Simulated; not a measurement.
A plane-wave DFT run (scalar-relativistic PAW potentials unless the input names others): input and command.

```yaml
crystal:
  lattice:
    - [2.0886096809, 1.2058593615, 6.8436712443]
    - [-2.0886096809, 1.2058593615, 6.8436712443]
    - [0.0, -2.411718723, 6.8436712443]
  atoms:
    - { symbol: In, position: [0.6244576035, 0.6244576035, 0.6244576035] }
    - { symbol: Ga, position: [0.1249080643, 0.1249080643, 0.1249080643] }
    - { symbol: As, position: [0.0051595246, 0.0051595246, 0.0051595246] }
    - { symbol: As, position: [0.4954758076, 0.4954758076, 0.4954758076] }
basis:
  ecutwfc: 420
kpoints:
  mp_grid: { grid: [12, 12, 12] }
hamiltonian:
  xc: pbesol
  hubbard: { sites: [{ species: As, l: f, u_eff: 30.0 }] }
scf:
  occupations: { method: gaussian, width: 0.1 }
  max_iter: 60
output:
  forces: true
  eigenvalues: true
  stress: true
```

```bash
dft run input.yaml --threads 1 --pin off --max-ram 2560MiB --backend cpu --events-out ev --progress --plain --runs-dir out
```

Q: Will this input run?

A: The program refuses it, because of a U on a shell that isn't there (hamiltonian.hubbard: not typed → {"sites": [{"species": "As", "l": "f", "u_eff": 30.0}]}). Without that key it is accepted.

Abridged log:
```
Error: inconsistent input (hamiltonian.hubbard.sites[].l, hamiltonian.hubbard.sites[].shell): the file of As doesn't list 4f, and it can't be added: PBE doesn't bind the shell 4f of the free atom, whose level lies at +1.10 eV. Type an atom or ion with it (hamiltonian.pseudopotentials.projection_atoms), take another file or name another shell
```